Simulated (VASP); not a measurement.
Set up this calculation in VASP 6.6.1, as the native input.

```yaml
Task: single point
Functional: PBE
Potentials_or_basis: VASP PAW PBE potentials, release 64 (Li_sv, Cl, O)
Cutoff: 520 eV
k_mesh: 6 × 6 × 6
Occupations: gaussian, width 0.05 eV
Spin: no spin polarisation
Dipole_correction: no
Further_INCAR_settings: ALGO = Normal; EDIFF = 1e-06; NBANDS = 19
```

The structure of Li3ClO lies in POSCAR:

```
Li3ClO
1.0
    3.8301702600      0.0000000000      0.0000000000
    0.0000000000      3.9083370000      0.0000000000
    0.0000000000      0.0000000000      3.9083370000
Li Cl O
3 1 1
Direct
    0.0000000000      0.5000000000      0.5000000000
    0.5000000000      0.0000000000      0.5000000000
    0.5000000000      0.5000000000      0.0000000000
    0.0000000000      0.0000000000      0.0000000000
    0.5000000000      0.5000000000      0.5000000000
```

The cell comes from a database or a generator and needn't be the stable form of this composition.

The cell isn't the ideal one: strain -0.0200 x Voigt [1, 0, 0, 0, 0, 0], atoms carried along.

The input as run:

INCAR

```
ALGO = Normal
EDIFF = 1E-6
ENCUT = 520
GGA = PE
ISIF = 2
ISMEAR = 0
LASPH = True
LCHARG = True
LELF = True
LREAL = False
LVHAR = True
LWAVE = False
NBANDS = 19
NELM = 60
PREC = Accurate
SIGMA = 0.05
```

KPOINTS

```
k-points
0
Gamma
  6 6 6
```

Potentials or basis: VASP PAW PBE potentials, release 64 (Li_sv, Cl, O).

The run is started by

```bash
$ cat potpaw_PBE.64/Li_sv/POTCAR potpaw_PBE.64/Cl/POTCAR potpaw_PBE.64/O/POTCAR > POTCAR
$ mpirun -np 1 vasp_std > vasp.out
```

Results of the run:

* Band gap on the k mesh: 4.81 eV, indirect (least direct gap 4.82 eV)

Wall time 23 s on 1 thread of AMD EPYC 9R45 96-Core Processor (Zen 5), with other jobs on the host, peak memory 0.15 GiB.
